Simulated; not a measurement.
**CsH: dielectric tensor with PBE-LDA**

CsH:

```
Cs H
1.0
     3.81841    0.00000    0.00000
     0.00000    3.81841    0.00000
     0.00000    0.00000    3.81841
Cs H
1 1
Cartesian
  0.0000 0.0000 0.0000
  1.9092 1.9092 1.9092
```

The cell comes from a database or a generator and needn't be the stable form of this composition.

```json
{
  "Program": "unnamed code",
  "Task": "dielectric tensor",
  "Functional": "PBE-LDA",
  "Potentials or basis": "all-electron PAW datasets made for the crystal",
  "Cutoff": "220 eV (chosen from the basis error)",
  "k mesh": "7 × 7 × 7",
  "Occupations": "fixed",
  "Spin": "no spin polarisation"
}
```

| Property | Result |
| --- | --- |
| Band gap on the k mesh | 3.43 eV, indirect (least direct gap 3.51 eV) |
| Electronic dielectric tensor (diagonal) | 3.34 |
| Born charges (mean of the diagonal) | Cs +1.20; H -1.20 e |

Levels at points of the mesh, in eV from the valence-band top:
| k point | band 1 | band 2 | band 3 | band 4 | band 5 | band 6 | band 7 | band 8 | band 9 |
| --- | --- | --- | --- | --- | --- | --- | --- | --- | --- |
| (0.00, 0.00, 0.00) | -21.67 | -7.71 | -7.71 | -7.71 | -1.53 | 3.84 | 3.84 | 7.51 | 9.68 |

Electronic dielectric tensor:
```
3.34 0.00 0.00
0.00 3.34 0.00
0.00 0.00 3.34
```

Born effective charge tensors (e):
atom 1, Cs
```
1.20 0.00 0.00
0.00 1.20 0.00
0.00 0.00 1.20
```
atom 2, H
```
-1.20  0.00  0.00
 0.00 -1.20  0.00
 0.00  0.00 -1.20
```

Run time: 12 s on 1 thread of Intel(R) Xeon(R) 6975P-C (Granite Rapids) (shared host), peak memory 0.62 GiB.

Caveat: spin-orbit coupling is left out, which moves the levels of the heavy elements; an odd mesh through Γ misses points on the zone boundary, where band edges often lie.
